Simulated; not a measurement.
**BN: the effect of functional**

BN:

```
N B
1.0
     2.47414    0.00000    0.00000
    -1.22986    2.14682    0.00000
    -0.62214   -1.07341    2.98169
N B
1 1
Direct
  0.66851 0.33238 0.98500
  0.97964 0.98350 0.00181
```

The cell comes from a database or a generator and needn't be the stable form of this composition.

The cell isn't the ideal one: volume scaled by 0.96.

Alike in all runs:

* Program: an electronic-structure code
* Task: single point
* Potentials or basis: all-electron LAPW, scalar-relativistic
* Basis error allowed: 0.001 eV/atom
* k mesh: 13 × 13 × 9
* Occupations: fermi-dirac, width 0.05 eV
* Spin: no spin polarisation

| functional | cutoff | gap on the mesh (eV) | pressure (GPa) | largest force (eV/Å) |
| --- | --- | --- | --- | --- |
| LDA | 578 eV (chosen from the basis error) | ? | ? | ? |
| PBEsol | 575 eV (chosen from the basis error) | 2.68 | 13.4 | 3.00 |
| r2SCAN | 575 eV (chosen from the basis error) | 3.27 | 12.8 | 3.01 |

Problem. What does the run with functional LDA give?

Solution. gap on the mesh 2.62 eV; pressure 7.7 GPa; largest force 2.97 eV/Å.

Caveats: an odd mesh through Γ misses points on the zone boundary, where band edges often lie; forces of over 1 eV/Å show positions far from the minimum, so gaps and moduli don't describe the material at rest.

Wall-clock times with 2 atoms in the input: PBEsol single point, 33 s; r2SCAN single point, 34 s; LDA single point, 39 s. They ran on one thread of AMD EPYC 9R45 (Zen 5). Launch command: `dft run input.yaml --threads 1 --pin off --max-ram 3072MiB --backend cpu --events-out ev --progress --plain --runs-dir out`. This isn't a like-for-like benchmark. The hosts were shared with other jobs. The program was a development build.
